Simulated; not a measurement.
Theory: DFT PBE, scalar-relativistic, plane waves, PAW. All cells share a 420 eV cutoff and Γ-centred k meshes spaced at most about 0.3 Å⁻¹ (about 0.25 or finer for metals, 2π included). No spin polarisation.

These are static total energies at zero pressure.

Problem. Which of these relaxed structures of CaAl₂Ge₂ is the lowest in energy?
A. Space group P-3m1 (No. 164), trigonal, a = 4.207 Å, c = 7.150 Å. Around Ca lie 6 Ge at 3.05 Å; around Al lie 4 Ge at 2.56–2.65 Å and 3 Al at 3.05 Å; around Ge lie 4 Al at 2.56–2.65 Å and 3 Ca at 3.05 Å.
B. Space group Fddd (No. 70), orthorhombic, a = 8.885 Å, b = 9.937 Å, c = 10.320 Å. Ca has 2 Ge at 3.01 Å, 4 Ge at 3.36 Å and 6 Al at 3.57 Å; around Al lie 4 Ge at 2.51–2.57 Å, 1 Al at 2.80 Å, 2 Al at 3.42 Å and 3 Ca at 3.57 Å; Ge is surrounded by 4 Al at 2.51–2.57 Å, 1 Ca at 3.01 Å and 2 Ca at 3.36 Å.

Solution. A. The other, B, lies 92 meV/atom higher. Counting Ge atoms around Al and Ca (those within 1.25 times the shortest such distance or 1.15 times the sum of covalent radii, 1.27 where that leaves under three; a plus sign parts nearer from farther groups): A has Ca 6, Al 4; B has Ca 2+4, Al 4. Origin: A, reached from a measured cell (COD), among other starts; B, invented.

Cells relaxed within their symmetry can be saddle points. Some types were kept out of the candidates beforehand, so the set may lack a known form.
